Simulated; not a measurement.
How settings move the results for CsI

```
Cs I
1.0
     4.66521    0.00000    0.00000
     0.00000    4.66521    0.00000
     0.00000    0.00000    4.66521
Cs I
1 1
Direct
  0.00000 0.00000 0.00000
  0.50000 0.50000 0.50000
```

Atom numbers follow the list: Cs1, I2.

Structure from Materials Project entry mp-1056920 (possibly hypothetical), not relaxed further.

Spin–orbit coupling is left out, though it moves levels of the heavy atoms by tenths of an eV or more.

Method: DFT, r2SCAN, PAW with the program's default frozen-core files, scalar-relativistic.

Settings: a Γ-centred 7×7×7 k mesh, Fermi–Dirac smearing of 0.02 eV, cutoff 500 eV, no spin polarisation; the PAW files were made with PBE, and the program remakes their frozen cores for this functional. One setting is then changed at a time.

| k mesh | free energy less the base's (meV/atom) | P (GPa) | gap on the mesh (eV) |
| --- | --- | --- | --- |
| 7×7×7 (base) | 0.0 | -0.39 | 4.409 |
| 2×2×2 | ? | ? | 4.326 |
| 4×4×4 | 0.8 | -0.38 | 4.387 |
| 5×5×5 | 0.1 | -0.39 | 4.425 |
| 10×10×10 | 0.0 | -0.39 | 4.388 |

Q: Fill in "free energy less the base's (meV/atom)" for the row "2×2×2".

A: 85.7.

Q: Give the missing entry: row "2×2×2", column "P (GPa)".

A: 0.29.

Timing: 5 timed runs behind this (inputs of 2 atoms) took 3.5 to 18 s of wall time each (median 4.2 s), on one thread of Intel Xeon 6975P-C (Granite Rapids), where recorded. Some hosts were shared, so the times are rough. The program was a development build.
